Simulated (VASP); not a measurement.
# NiO2 (P-3m1) in VASP: further runs

Runs on NiO2. Level: PBE. Tasks: Born charges and dielectric tensor, optical spectrum, density of states.

Program: VASP 6.6.1. These are calculated values, not measurements. Logs are shortened: lines on timing, memory, paths and dates and some standing lists are left out, and cuts for length are marked.

**1. The crystal as given**

It takes space group P-3m1 (No. 164, trigonal). The conventional cell has a = 2.799 Å, b = 2.799 Å, c = 4.618 Å, α = 90.00°, β = 90.00°, γ = 120.00°. Ni (site symmetry -3m) is surrounded by 6 O at 1.88 Å. O (site symmetry 3m) has 3 Ni at 1.88 Å as nearest neighbours.

The cell comes from a database or a generator and needn't be the stable form of this composition.

**2. Born charges and dielectric tensor, PBE, collinear spin, ferromagnetic start**

Input file INCAR:

```
ALGO = Normal ; EDIFF = 1E-8
ENCUT = 520 ; GGA = PE
IBRION = 8 ; ISIF = 2
ISMEAR = 0 ; ISPIN = 2
LASPH = True ; LCHARG = False
LEPSILON = True ; LMAXMIX = 4
LORBIT = 11 ; LREAL = False
LWAVE = False ; MAGMOM = 1 0 0
NELM = 150 ; PREC = Accurate
SIGMA = 0.02
```

Input file KPOINTS:

```
k-points
0
Gamma
  8 8 5
```

Input file POSCAR:

```
NiO2
1.0
    2.7987818650      0.0000000000      0.0000000000
   -1.3993909325      2.4238161948      0.0000000000
    0.0000000000      0.0000000000      4.6182730000
Ni O
1 2
Direct
    0.0000000000      0.0000000000      0.5000000000
    0.3333333333      0.6666666667      0.2939610000
    0.6666666667      0.3333333333      0.7060390000
```

Potentials or basis: VASP PAW PBE potentials, release 64 (Ni, O).

On the command line:

```sh
$ cat potpaw_PBE.64/Ni/POTCAR potpaw_PBE.64/O/POTCAR > POTCAR
$ mpirun -np 1 vasp_std > vasp.out
```

OUTCAR:

```text
EDIFF = 1E-8
   ENCUT = 520
   GGA = PE
   IBRION = 8
   ISIF = 2
   ISMEAR = 0
   ISPIN = 2
   LASPH = True
   LEPSILON = True
   LORBIT = 11
   LREAL = False
   NELM = 150
   PREC = Accurate

 ion  position               nearest neighbor table
   1  0.000  0.000  0.500-   2 1.88   3 1.88   3 1.88   2 1.88   3 1.88   2 1.88
   2  0.333  0.667  0.294-   1 1.88   1 1.88   1 1.88
   3  0.667  0.333  0.706-   1 1.88   1 1.88   1 1.88

  LATTYP: Found a hexagonal cell.
 ALAT       =     2.7987818650
 C/A-ratio  =     1.6501010878

  Lattice vectors:

 A1 = (   2.7987818650,   0.0000000000,   0.0000000000)
 A2 = (  -1.3993909325,   2.4238161948,   0.0000000000)
 A3 = (   0.0000000000,   0.0000000000,   4.6182730000)

Analysis of symmetry for initial positions (statically):
=====================================================================
 Subroutine PRICEL returns:
 Original cell was already a primitive cell.

 Routine SETGRP: Setting up the symmetry group for a
 hexagonal supercell.

 Subroutine GETGRP returns: Found 12 space group operations
 (whereof 12 operations were pure point group operations)
 out of a pool of 24 trial point group operations.

The static configuration has the point symmetry D_3d.

Analysis of symmetry for dynamics (positions and initial velocities):
=====================================================================
 Subroutine PRICEL returns:
 Original cell was already a primitive cell.

 Routine SETGRP: Setting up the symmetry group for a
 hexagonal supercell.

 Subroutine GETGRP returns: Found 12 space group operations
 (whereof 12 operations were pure point group operations)
 out of a pool of 24 trial point group operations.

The dynamic configuration has the point symmetry D_3d.

[... 1206 lines left out ...]
  y     0.00000     0.00000     0.00000     0.00000     0.00000     0.00000
  z     0.00000     0.00000     0.00000     0.00000     0.00000     0.00000

 BORN EFFECTIVE CHARGES (including local field effects) (in |e|, cummulative output)
 ---------------------------------------------------------------------------------
 ion    1
    1     3.80960     0.00000     0.00000
    2     0.00000     3.80960     0.00000
    3     0.00000     0.00000     0.48538
 ion    2
    1    -1.90480     0.00000     0.00000
    2     0.00000    -1.90480     0.00000
    3     0.00000     0.00000    -0.24269
 ion    3
    1    -1.90480     0.00000     0.00000
    2     0.00000    -1.90480     0.00000
    3     0.00000     0.00000    -0.24269

 INTERNAL STRAIN TENSOR FOR ION    3 for displacements in x,y,z  (eV/Angst):
          X           Y           Z          XY          YZ          ZX
  --------------------------------------------------------------------------------
  x     0.00000     0.00000     0.00000    -4.97841     0.00000   -13.79411
  y    -4.97841     4.97841     0.00000     0.00000   -12.29279     0.00000
  z   -11.50652   -11.50652   -16.84694     0.00000     0.00000     0.00000

 SECOND DERIVATIVES (NOT SYMMETRIZED)
 ------------------------------------
               1X          1Y          1Z          2X          2Y          2Z          3X          3Y          3Z
  1X   -24.295773    0.000000    0.000000   12.147887    0.000000    0.000000   12.147887    0.000000    0.000000
  1Y     0.000000  -24.295773    0.000000    0.000000   12.147887    0.000000    0.000000   12.147887    0.000000
  1Z     0.000000   -0.000000  -31.137368    0.000000   -0.000000   15.568684    0.000000   -0.000000   15.568684
  2X    12.156644    0.000000    0.000000  -13.022893    0.000000    0.000000    0.866249    0.000000    0.000000
  2Y     0.000000   12.156644    0.000000    0.000000  -13.022893   -0.000000    0.000000    0.866249    0.000000
  2Z     0.000000    0.000000   15.575278    0.000000    0.000000  -17.080527    0.000000    0.000000    1.505250
  3X    12.156644    0.000000    0.000000    0.866249    0.000000    0.000000  -13.022893    0.000000    0.000000
  3Y     0.000000   12.156644    0.000000    0.000000    0.866249    0.000000    0.000000  -13.022893   -0.000000
  3Z     0.000000    0.000000   15.575278    0.000000    0.000000    1.505250    0.000000    0.000000  -17.080527

 Eigenvectors and eigenvalues of the dynamical matrix
 ----------------------------------------------------

   1 f  =   19.172283 THz   120.463010 2PiTHz  639.518538 cm-1    79.290158 meV
             X         Y         Z           dx          dy          dz
      0.000000  0.000000  2.309137    -0.000000   -0.000000   -0.593931
     -0.000000  1.615877  1.357592     0.000000    0.000000    0.568879
      1.399391  0.807939  3.260681     0.000000    0.000000    0.568879
[... 43 lines left out ...]
   9 f/i=    0.002916 THz     0.018321 2PiTHz    0.097264 cm-1     0.012059 meV
             X         Y         Z           dx          dy          dz
      0.000000  0.000000  2.309137     0.414001    0.689868   -0.000000
     -0.000000  1.615877  1.357592     0.216084    0.360070   -0.000000
      1.399391  0.807939  3.260681     0.216084    0.360070   -0.000000

--------------------------------------------------------------------------------------------------------

 MACROSCOPIC STATIC DIELECTRIC TENSOR IONIC CONTRIBUTION
 ------------------------------------------------------
           3.449390    -0.000000    -0.000000
          -0.000000     3.449390     0.000000
          -0.000000     0.000000     0.043695
 ------------------------------------------------------

 ELASTIC MODULI CONTR FROM IONIC RELAXATION (kBar)
 Direction    XX          YY          ZZ          XY          YZ          ZX
 --------------------------------------------------------------------------------
 XX        -911.1320   -546.1017  -1066.7838      0.0000   -450.6695      0.0000
 YY        -546.1017   -911.1320  -1066.7838     -0.0000    450.6695     -0.0000
 ZZ       -1066.7838  -1066.7838  -1561.9014     -0.0000      0.0000     -0.0000
 XY           0.0000     -0.0000     -0.0000   -182.5152      0.0000   -505.7099
 YZ        -450.6695    450.6695      0.0000      0.0000  -1112.8009      0.0000
 ZX           0.0000     -0.0000     -0.0000   -505.7099      0.0000  -1401.2124
 --------------------------------------------------------------------------------

 PIEZOELECTRIC TENSOR IONIC CONTR  for field in x, y, z        (C/m^2)
          XX          YY          ZZ          XY          YZ          ZX
  --------------------------------------------------------------------------------
  x    -0.00000     0.00000    -0.00000    -0.00000    -0.00000    -0.00000
  y    -0.00000     0.00000    -0.00000     0.00000    -0.00000     0.00000
  z    -0.00000    -0.00000    -0.00000    -0.00000    -0.00000    -0.00000

 total charge

# of ion       s       p       d       tot
------------------------------------------
    1        0.505   0.800   8.204   9.509
    2        1.594   3.323   0.000   4.917
    3        1.594   3.323   0.000   4.917
--------------------------------------------------
tot          3.692   7.446   8.204  19.343

 magnetization (x)

# of ion       s       p       d       tot
------------------------------------------
    1       -0.000  -0.000   0.000   0.000
    2        0.000   0.000   0.000   0.000
    3        0.000   0.000   0.000   0.000
--------------------------------------------------
tot          0.000  -0.000   0.000   0.000
```

stdout:

```text
POSCAR found type information on POSCAR NiO
 POSCAR found :  2 types and       3 ions
 scaLAPACK will be used
 LDA part: xc-table for (Slater+PW92), standard interpolation
 POSCAR, INCAR and KPOINTS ok, starting setup
 FFT: planning ... GRIDC
 FFT: planning ... GRID_SOFT
 FFT: planning ... GRID
 WAVECAR not read
[... 32 lines left out ...]
 first order change of Fermi-energy  -0.64512E-04
 force on displaced ion       1 direction 3 :  -0.000   0.000 -31.137
 Born effective charge ion    1 direction 3 :  -0.000   0.000   0.487
 Linear response progress:
 first order change of Fermi-energy  -0.14744E-04
 force on displaced ion       2 direction 1 : -13.023   0.001  -0.000
 Born effective charge ion    2 direction 1 :  -1.906   0.000   0.000
 Linear response progress:
 first order change of Fermi-energy   0.11527E+01
 force on displaced ion       2 direction 3 :   0.000  -0.000 -17.081
 Born effective charge ion    2 direction 3 :  -0.000   0.000  -0.245
 Born effective charges drift removed
 Linear response finished
```

It took 6.6 min on 1 thread of Intel Xeon 6975P-C (Granite Rapids), shared host; peak memory 0.44 GiB.

Results:

| Item | Value |
| --- | --- |
| Band gap on the k mesh | 1.00 eV, indirect (least direct gap 1.22 eV) |
| Net moment | 0.00 μB per cell |
| Valence electrons inside the program's atomic spheres | Ni 9.51; O 4.92 |
| Electronic dielectric tensor (diagonal) | 15.38, 15.38, 4.20 |
| Born charges (mean of the diagonal) | Ni +2.70; O -1.35 e |
| Highest phonon frequency at Γ, LO-TO splitting left out | 640 cm⁻¹ |

Levels at points of the mesh, in eV from the valence-band top:
Spin up:
```
           k point  band 9  band 10  band 11  band 12  band 13  band 14
(0.00, 0.00, 0.00)   -0.99    -0.67    -0.43     2.21     2.21     7.80
(0.50, 0.00, 0.00)   -1.76    -1.66    -1.02     1.59     2.16    12.61
```
Spin down:
| k point | band 8 | band 9 | band 10 | band 11 | band 12 | band 13 | band 14 | band 15 |
| --- | --- | --- | --- | --- | --- | --- | --- | --- |
| (0.00, 0.00, 0.00) | -0.99 | -0.99 | -0.67 | -0.43 | 2.21 | 2.21 | 7.80 | 11.23 |
| (0.50, 0.00, 0.00) | -2.10 | -1.76 | -1.66 | -1.02 | 1.59 | 2.16 | 12.61 | 13.46 |

Phonon frequencies in cm⁻¹ (negative: imaginary):
| q point | frequencies |
| --- | --- |
| (0.000, 0.000, 0.000) | 0 0 0 486 486 562 565 565 640 |

Electronic dielectric tensor:
```
15.38  0.00  0.00
 0.00 15.38  0.00
 0.00  0.00  4.20
```

Born effective charge tensors (e):
atom 1, Ni
```
3.81 0.00 0.00
0.00 3.81 0.00
0.00 0.00 0.49
```
atom 2, O
```
-1.90  0.00  0.00
 0.00 -1.90  0.00
 0.00  0.00 -0.24
```
atom 3, O
```
-1.90  0.00  0.00
 0.00 -1.90  0.00
 0.00  0.00 -0.24
```

Caveat: an odd mesh through Γ misses points on the zone boundary, where band edges often lie.

**3. Optical spectrum, PBE, collinear spin, ferromagnetic start**

Input file INCAR:

```
PREC = Accurate ; ENCUT = 520
EDIFF = 1E-6 ; ISMEAR = 0
SIGMA = 0.02 ; LREAL = F
LASPH = T ; NELM = 120
ALGO = Normal ; ISIF = 2
LWAVE = F ; LCHARG = F
ISPIN = 2 ; MAGMOM = 1 0 0
LORBIT = 11 ; LMAXMIX = 4
GGA = PE ; LOPTICS = T
NBANDS = 43 ; NEDOS = 2000
CSHIFT = 0.1
```

Input file KPOINTS:

```
Automatic mesh
0
Gamma
  11 11 6
```

POSCAR is that of step 2.

Potentials or basis: VASP PAW PBE potentials, release 64 (Ni, O).

On the command line:

```sh
$ cat potpaw_PBE.64/Ni/POTCAR potpaw_PBE.64/O/POTCAR > POTCAR
$ mpirun -np 1 vasp_std > vasp.out
```

OUTCAR:

```text
PREC = Accurate
   ENCUT = 520
   EDIFF = 1E-6
   ISMEAR = 0
   LREAL = F
   LASPH = T
   NELM = 120
   ISIF = 2
   ISPIN = 2
   LORBIT = 11
   GGA = PE

 ion  position               nearest neighbor table
   1  0.000  0.000  0.500-   2 1.88   3 1.88   3 1.88   2 1.88   3 1.88   2 1.88
   2  0.333  0.667  0.294-   1 1.88   1 1.88   1 1.88
   3  0.667  0.333  0.706-   1 1.88   1 1.88   1 1.88

  LATTYP: Found a hexagonal cell.
 ALAT       =     2.7987818650
 C/A-ratio  =     1.6501010878

  Lattice vectors:

 A1 = (   2.7987818650,   0.0000000000,   0.0000000000)
 A2 = (  -1.3993909325,   2.4238161948,   0.0000000000)
 A3 = (   0.0000000000,   0.0000000000,   4.6182730000)

Analysis of symmetry for initial positions (statically):
=====================================================================
 Subroutine PRICEL returns:
 Original cell was already a primitive cell.

 Routine SETGRP: Setting up the symmetry group for a
 hexagonal supercell.

 Subroutine GETGRP returns: Found 12 space group operations
 (whereof 12 operations were pure point group operations)
 out of a pool of 24 trial point group operations.

The static configuration has the point symmetry D_3d.

Analysis of symmetry for dynamics (positions and initial velocities):
[... 1479 lines left out ...]
       0.000       0.000       0.000
       0.000       0.000       0.000
       0.000       0.000       0.000

  frequency dependent IMAGINARY DIELECTRIC FUNCTION (independent particle, no local field effects) density-density
     E(ev)      X         Y         Z        XY        YZ        ZX
  --------------------------------------------------------------------------------------------------------------
     0.00000     0.00000     0.00000     0.00000     0.00000     0.00000     0.00000
     0.94380     0.96079     0.96079     0.70385    -0.00000    -0.00000     0.00000
     1.88759    22.67294    22.67294     5.73354    -0.00000    -0.00000    -0.00000
     2.83139    22.45229    22.45229     9.80885     0.00000     0.00000    -0.00000
     3.77519     8.30951     8.30951     1.77329    -0.00000     0.00000     0.00000
     4.71898     4.10994     4.10994     7.91171     0.00000     0.00000     0.00000
[... 92 lines left out ...]
    92.49205     0.00020     0.00020     0.00020    -0.00000     0.00000     0.00000
    93.43584     0.00019     0.00019     0.00020    -0.00000     0.00000     0.00000

  frequency dependent      REAL DIELECTRIC FUNCTION (independent particle, no local field effects) density-density
     E(ev)        X           Y           Z          XY          YZ          ZX
  --------------------------------------------------------------------------------------------------------------
     0.00000    16.81316    16.81316     8.69529     0.00000     0.00000     0.00000
     0.94380    20.11094    20.11094    10.54738     0.00000     0.00000     0.00000
     1.88759    24.70133    24.70133     7.25389     0.00000     0.00000    -0.00000
     2.83139    -5.53705    -5.53705     3.35135    -0.00000    -0.00000    -0.00000
     3.77519    -1.58533    -1.58533     2.85206    -0.00000    -0.00000     0.00000
     4.71898    -2.92745    -2.92745    10.71010    -0.00000     0.00000    -0.00000
[... 92 lines left out ...]
    92.49205     0.91907     0.91907     0.91923    -0.00000    -0.00000    -0.00000
    93.43584     0.92095     0.92095     0.92112    -0.00000    -0.00000    -0.00000

  frequency dependent IMAGINARY DIELECTRIC FUNCTION (independent particle, no local field effects) current-current
     E(ev)      X         Y         Z        XY        YZ        ZX
  --------------------------------------------------------------------------------------------------------------
     0.00000    66.96919    66.96919    32.59507     0.00000    -0.00000     0.00000
     0.94380     5.00268     5.00268     2.72262     0.00000    -0.00000     0.00000
     1.88759    25.12658    25.12658     6.38051     0.00000    -0.00000    -0.00000
     2.83139    21.95279    21.95279     9.96010     0.00000     0.00000     0.00000
     3.77519     8.16716     8.16716     1.86978     0.00000    -0.00000    -0.00000
     4.71898     3.94169     3.94169     8.32728     0.00000    -0.00000     0.00000
[... 92 lines left out ...]
    92.49205     0.00003     0.00003     0.00003     0.00000     0.00000    -0.00000
    93.43584     0.00003     0.00003     0.00003     0.00000     0.00000    -0.00000

  frequency dependent      REAL DIELECTRIC FUNCTION (independent particle, no local field effects) current-current
     E(ev)        X           Y           Z          XY          YZ          ZX
  --------------------------------------------------------------------------------------------------------------
     0.00000    16.68017    16.68017     8.63241     0.00000    -0.00000     0.00000
     0.94380    19.87755    19.87755    10.38372     0.00000    -0.00000     0.00000
     1.88759    22.25965    22.25965     6.64828     0.00000     0.00000    -0.00000
     2.83139    -7.10312    -7.10312     2.65823     0.00000    -0.00000    -0.00000
     3.77519    -2.00903    -2.00903     2.76246    -0.00000    -0.00000     0.00000
     4.71898    -3.09144    -3.09144    10.37356    -0.00000     0.00000    -0.00000
[... 92 lines left out ...]
    92.49205     0.91909     0.91909     0.91924    -0.00000     0.00000    -0.00000
    93.43584     0.92096     0.92096     0.92112    -0.00000     0.00000    -0.00000

 total charge

# of ion       s       p       d       tot
------------------------------------------
    1        0.505   0.800   8.205   9.509
    2        1.594   3.323   0.000   4.917
    3        1.594   3.323   0.000   4.917
--------------------------------------------------
tot          3.692   7.446   8.205  19.343

 magnetization (x)

# of ion       s       p       d       tot
------------------------------------------
    1       -0.000  -0.000   0.000   0.000
    2       -0.000  -0.000   0.000  -0.000
    3       -0.000  -0.000   0.000  -0.000
--------------------------------------------------
tot         -0.000  -0.000   0.000   0.000
```

OSZICAR:

```text
N       E                     dE             d eps       ncg     rms          rms(c)
DAV:   1     0.148907581323E+03    0.14891E+03   -0.89472E+03 16015   0.602E+02
DAV:   2    -0.117101312554E+02   -0.16062E+03   -0.14396E+03 15047   0.184E+02
DAV:   3    -0.250380261154E+02   -0.13328E+02   -0.12900E+02 16949   0.504E+01
DAV:   4    -0.252128363735E+02   -0.17481E+00   -0.17461E+00 16997   0.557E+00
DAV:   5    -0.252139690674E+02   -0.11327E-02   -0.11315E-02 17976   0.443E-01    0.286E+01
DAV:   6    -0.321315720819E+02   -0.69176E+01   -0.14455E+01 19931   0.717E+01    0.487E+01
DAV:   7    -0.175440232250E+02    0.14588E+02   -0.87744E+00 16801   0.446E+01    0.659E+00
DAV:   8    -0.174760476425E+02    0.67976E-01   -0.66332E-01 17785   0.933E+00    0.335E+00
DAV:   9    -0.174965339367E+02   -0.20486E-01   -0.19816E-01 17823   0.709E+00    0.227E+00
DAV:  10    -0.174487802804E+02    0.47754E-01   -0.54026E-02 16261   0.360E+00    0.360E-01
DAV:  11    -0.174482991514E+02    0.48113E-03   -0.75815E-03 17832   0.785E-01    0.133E-01
DAV:  12    -0.174484826965E+02   -0.18355E-03   -0.22364E-03 15529   0.335E-01    0.499E-02
DAV:  13    -0.174485011395E+02   -0.18443E-04   -0.98112E-05 16985   0.902E-02    0.177E-02
DAV:  14    -0.174485055448E+02   -0.44054E-05   -0.17766E-05 15693   0.333E-02    0.663E-03
DAV:  15    -0.174485071275E+02   -0.15827E-05   -0.11022E-06 16437   0.803E-03    0.508E-03
DAV:  16    -0.174485073796E+02   -0.25206E-06   -0.42253E-07 14371   0.300E-03
   1 F= -.17448507E+02 E0= -.17448507E+02  d E =-.110843E-11  mag=    -0.0000
 imaginary and real dielectric function
```

It took 87 s on 1 thread of Intel Xeon 6975P-C (Granite Rapids), shared host; peak memory 0.39 GiB.

Results:

| Property | Result |
| --- | --- |
| Free energy | -17.4485 eV |
| Pressure | 3.7 GPa |
| Largest force | 0.031 eV/Å |
| Band gap on the k mesh | 0.93 eV, indirect (least direct gap 1.19 eV) |
| Net moment | 0.00 μB per cell |
| Valence electrons inside the program's atomic spheres | Ni 9.51; O 4.92 |

Forces in eV/Å, atoms in the order of the input:
```
Ni   0.000  0.000  0.000
O    0.000  0.000 -0.031
O    0.000  0.000  0.031
```

Dielectric function (mean over the directions given):
| energy (eV) | real part | imaginary part |
| --- | --- | --- |
| 0.28 | 14.30 | 0.14 |
| 0.94 | 16.92 | 0.88 |
| 1.60 | 22.26 | 9.40 |
| 2.27 | 6.28 | 22.59 |
| 2.93 | -4.59 | 14.53 |
| 3.59 | -2.51 | 6.45 |
| 4.34 | -1.18 | 5.13 |
| 5.00 | -0.82 | 8.61 |
| 5.66 | -2.10 | 2.66 |
| 6.32 | -0.93 | 2.21 |
| 6.98 | -1.50 | 3.24 |
| 7.64 | -1.25 | 0.84 |
| 8.40 | 0.14 | 0.24 |
| 9.06 | 0.84 | 0.44 |
| 9.72 | 0.87 | 0.55 |
| 10.38 | 1.12 | 0.48 |
| 11.04 | 1.29 | 0.66 |
| 11.70 | 1.53 | 0.68 |
| 12.46 | 1.77 | 0.66 |
| 13.12 | 1.75 | 0.83 |
| 13.78 | 1.94 | 0.95 |
| 14.44 | 2.17 | 1.26 |
| 15.10 | 2.13 | 1.47 |
| 15.76 | 2.10 | 1.71 |
| 16.52 | 1.76 | 2.15 |
| 17.18 | 1.07 | 2.37 |
| 17.84 | 1.22 | 1.80 |
| 18.50 | 0.96 | 2.21 |
| 19.16 | 0.75 | 2.00 |
| 19.91 | 0.40 | 1.95 |

Caveat: spectra need much finer meshes, so this one isn't converged; independent-particle spectra lack excitons; an odd mesh through Γ misses points on the zone boundary, where band edges often lie.

[end of part 1 of 2]
